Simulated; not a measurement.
## A plane-wave run on Ni3Sn2S2

The input, for the program (plane waves, PAW):

```yaml
crystal:
  lattice:
    - [5.45282202, 0.0, 0.0]
    - [2.67017752, 4.75430785, 0.0]
    - [2.67017752, 1.56282278, 4.49010228]
  atoms:
    - { symbol: Sn, position: [0.5, 0.5, 0.5] }
    - { symbol: S, position: [0.215, 0.215, 0.215] }
    - { symbol: S, position: [0.785, 0.785, 0.785] }
    - { symbol: Sn, position: [0.0, 0.0, 0.0] }
    - { symbol: Ni, position: [0.0, 0.5, 0.5] }
    - { symbol: Ni, position: [0.5, 0.0, 0.5] }
    - { symbol: Ni, position: [0.5, 0.5, 0.0] }
  symmetry: { tolerance: 0.0003 }
kpoints:
  mp_grid: { grid: [8, 8, 8], shift: [0, 0, 0] }
magnetization:
  spin_polarized: false
scf:
  occupations: { method: fermi_dirac }
  lower_state_search: "off"
  max_iter: 200
hamiltonian:
  pseudopotentials: { kind: paw }
  xc: pbe
basis:
  ecutwfc: 420
  fft_grid_basis: typed
output:
  forces: true
  stress: true
  eigenvalues: true
  bader: true
  populations: true
  elf: true
  write_potential: true
  volumetric_format: npy
  dos:
    e_range: [-12, 8]
    de: 0.05
    projected: { site_lists: { Ni: [Ni], S: [S], Sn: [Sn] } }
checkpoint:
  read: saved_state
```

The saved state is an earlier solution for the same cell, perhaps on another mesh. 

Output (shortened):

```
SCF iter   1: F=—  Δρ=3.37e-3  dr2=9.61e-3
SCF iter   2: F=—  Δρ=1.19e-3  dr2=1.42e-3
SCF iter   3: F=—  Δρ=2.85e-4  dr2=1.35e-4
SCF iter   4: F=—  Δρ=9.47e-5  dr2=1.10e-5
SCF iter   5: F=—  Δρ=2.58e-5  dr2=1.27e-6
SCF iter   6: F=—  Δρ=1.12e-5  dr2=1.68e-7
SCF iter   7: F=-31374.3438 eV  Δρ=3.32e-6  dr2=1.45e-8
Free energy (F): -31374.3438 eV
Harris-Foulkes:  -31374.3438 eV  (|F-HF|=6.00e-9)
Internal energy: -31374.2147 eV  (E = F + TS)
E sigma→0 (E₀):  -31374.2793 eV
Entropy (-TS):   -0.1292 eV (-18.454 meV/atom)
Fermi energy:    12.8142 eV
--- Per-component energies (eV) ---
  E_band       = -1189.9055
  E_kinetic    = 1440.3863
  E_local      = -16053.5609  (includes V_loc(G=0)·N_el)
  E_nonlocal   = 1913.7604
  E_hartree    = 7263.2849
  E_xc         = -1213.7260
  E_vxc        = -695.1871  (∫ρ·V_xc dr)
  E_paw        = -14376.4176  (= ΣΔE_a)
  E_vpaw       = -2321.8931  (= ΣTr[D̂ρ^β])
  E_aug_tail   = 0.0016  (compensation charges beyond the density's cutoff)
  E_ewald      = -10347.9435
  E_smearing   = -0.1292  (= −TS)
--- Forces (eV/Å), atoms counted from 1 ---
  atom   1  Sn     0.0000     0.0000     0.0000
  atom   2  S      0.7969     0.4664     0.3315
  atom   3  S     -0.7969    -0.4664    -0.3315
  atom   4  Sn     0.0000     0.0000     0.0000
  atom   5  Ni     0.0000     0.0000     0.0000
  atom   6  Ni     0.0000     0.0000     0.0000
  atom   7  Ni     0.0000     0.0000     0.0000
--- Stress (GPa, compression-positive) ---
       -1.7120      -0.4089      -0.2907
       -0.4089      -1.2526      -0.1701
       -0.2907      -0.1701      -1.1342
  P = ⅓ Tr σ = -1.3663 GPa (-13.663 kbar)
```

Origin: a database entry at a rescaled volume. Caveats: no spin polarisation, so a magnetic state may lie lower.

Cost: the run behind this (7 atoms in its input) took 1.8 min on one thread (processor not recorded). The program was a development build.
